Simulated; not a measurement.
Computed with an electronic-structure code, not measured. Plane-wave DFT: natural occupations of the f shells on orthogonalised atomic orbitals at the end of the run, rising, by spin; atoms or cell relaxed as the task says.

```
cell
1.0
     0.0000   -5.2470    5.2470
     0.0000    5.2470    5.2470
   -10.4940    0.0000    0.0000
Cs Li Pr Y Cl
4 2 1 1 12
Direct
  0.0000 0.5000 0.2500
  0.5000 0.0000 0.7500
  0.0000 0.5000 0.7500
  0.5000 0.0000 0.2500
  0.0000 0.0000 0.5000
  0.5000 0.5000 0.0000
  0.5000 0.5000 0.5000
  0.0000 0.0000 0.0000
  0.0000 0.0000 0.7490
  0.5000 0.5000 0.2490
  0.7510 0.7510 0.5000
  0.2510 0.2510 0.0000
  0.0000 0.0000 0.2510
  0.5000 0.5000 0.7510
  0.2490 0.7510 0.5000
  0.7490 0.2510 0.0000
  0.7510 0.2490 0.5000
  0.2510 0.7490 0.0000
  0.2490 0.2490 0.5000
  0.7490 0.7490 0.0000
```

Starting moments (μB): Pr 2; others 0.

| quantity | value |
| --- | --- |
| cell charge | 0 e |
| spin | collinear |
| scf start | searched state |
| lower state search | off |
| functional | r2SCAN |
| wave cutoff | 500 eV |
| k mesh | 2, 2, 2 |
| k shift | 0.5, 0.5, 0.5 mesh steps |
| gaussian smearing | 0.02 eV |
| task | relax atoms |

How are the f shells occupied at the end?



```tsv
shell atom	shell element	shell spin	shell occupation 1 (e)	shell occupation 2 (e)	shell occupation 3 (e)	shell occupation 4 (e)	shell occupation 5 (e)	shell occupation 6 (e)	shell occupation 7 (e)
7	Pr	up	0	0.03	0.04	0.06	0.06	0.99	0.99
7	Pr	down	0	0.02	0.02	0.02	0.04	0.04	0.04
```

Caveats: 4f shell without a U, which puts 4f levels too near the Fermi level; occupations loosely converged; open f or d shells may hold a state above the lowest; the supercell is small; a known weakness of the program can leave open 4f or 5f shells on a higher state.

Time and hardware: 4 of the runs behind this (inputs of 10 to 20 atoms) took 4.2 to 28 s of wall time each, on 8 threads of Intel Xeon at 2.7 GHz. Of these: r2SCAN single point (20 atoms), 4.2 s; r2SCAN cell relaxation (10 atoms), 21 s; r2SCAN relaxation (20 atoms), 28 s. Launch command: `dft run input.yaml --threads 8 --pin off --max-ram 14336MiB --backend cpu --events-out ev --progress --plain --runs-dir out`. This isn't a like-for-like benchmark. The hosts were shared with other jobs. The program was a development build.
